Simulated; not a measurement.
**BRh: tests of the settings**

One table from this session's results is given with a row withheld; the runs are named, their logs left out.

Computed with an electronic-structure code (DFT PBE, scalar-relativistic, plane waves, PAW, unless a step's input says otherwise).

2 further runs of the same task are left out: 1 for a known fault of the program, 1 that didn't finish.

## The system as given

It takes space group P6_3/mmc (No. 194, hexagonal). Conventional cell: a = 3.377 Å, b = 3.377 Å, c = 4.096 Å, α = 90.00°, β = 90.00°, γ = 120.00°. B (site symmetry -3m) is surrounded by 2 B at 2.05 Å and 6 Rh at 2.20 Å. Around Rh (site symmetry -6m2) lie 6 B at 2.20 Å.

Coordinates:

```xyz
4
Lattice="3.3771 0.0000 0.0000 -1.6885 2.9246 0.0000 0.0000 0.0000 4.0957" Properties=species:S:1:pos:R:3 pbc="T T T"
B     0.0000    0.0000    0.0000
B     0.0000    0.0000    2.0478
Rh    1.6885    0.9749    3.0718
Rh    0.0000    1.9498    1.0239
```

The structure comes from the Materials Project (structure only); it is used as listed.

## The base run, which the others are set against

Input file input.yaml:

```yaml
crystal:
  lattice:
    - [3.3770702812, 0.0, 0.0]
    - [-1.6885351406, 2.9246286539, 0.0]
    - [0.0, 0.0, 4.09568486]
  atoms:
    - { symbol: B, position: [0.0, 0.0, 0.0] }
    - { symbol: B, position: [0.0, 0.0, 0.5] }
    - { symbol: Rh, position: [0.66666667, 0.33333333, 0.75] }
    - { symbol: Rh, position: [0.33333333, 0.66666667, 0.25] }
basis:
  ecutwfc: 420
kpoints:
  mp_grid: { grid: [15, 15, 10] }
hamiltonian:
  xc: pbe
scf:
  occupations: { method: gaussian, width: 0.1 }
output:
  forces: true
  stress: true
  eigenvalues: true
  populations: true
```

It was run beforehand and gave: -3279.7936 eV/atom at zero smearing, pressure 3.36 GPa, largest force 0.000 eV/Å, no gap on the mesh, in 6 SCF cycles and 2.2 s.

Set-up of the first run:

Input file input.yaml:

```yaml
crystal:
  lattice:
    - [3.3770702812, 0.0, 0.0]
    - [-1.6885351406, 2.9246286539, 0.0]
    - [0.0, 0.0, 4.09568486]
  atoms:
    - { symbol: B, position: [0.0, 0.0, 0.0] }
    - { symbol: B, position: [0.0, 0.0, 0.5] }
    - { symbol: Rh, position: [0.6666666667, 0.3333333333, 0.75] }
    - { symbol: Rh, position: [0.3333333333, 0.6666666667, 0.25] }
basis:
  ecutwfc: 420
kpoints:
  mp_grid: { grid: [3, 3, 1] }
hamiltonian:
  xc: pbe
scf:
  occupations: { method: gaussian, width: 0.1 }
output:
  forces: true
  stress: true
  eigenvalues: true
```

Among the steps run: K-point mesh set to 3×3×1; K-point mesh: 3×3×2; K-point mesh: 6×6×4; K-point mesh: 6×6×6; K-point mesh: 9×9×6; K-point mesh set to 12×12×8; K-point mesh: 15×15×12; K-point mesh: 18×18×14; K-point mesh: 21×21×14.

One table of the session follows, with a row left open; its other results are not shown here.

It belongs to the step «The sweep of the k-point mesh side by side». 

```
    mesh  ΔE (meV/atom)  pressure (GPa)
   3×3×1            197            7.75
   3×3×2           56.6            4.37
   6×6×4              ?               ?
   6×6×6          -0.90            3.27
   9×9×6          -1.26            3.25
 12×12×8          -0.67            3.35
15×15×10          -0.16            3.36
15×15×12           0.21            3.37
18×18×14           0.18            3.38
21×21×14           0.00            3.37
```

**Question.** Estimate the row for 6×6×4.

As computed: ΔE (meV/atom): -3.96; pressure (GPa): 3.23. In the column «ΔE (meV/atom)» it is the lowest.

To keep in mind: The error changes sign along the series, since a k mesh isn't variational, and a metal needs dense meshes to resolve its Fermi surface.

Time and hardware: 10 of the runs behind this (PBE single point; inputs of 4 atoms) took 0.25 to 4 s of wall time each (median 0.91 s), on 2 threads (processor not recorded). The program was a development build.
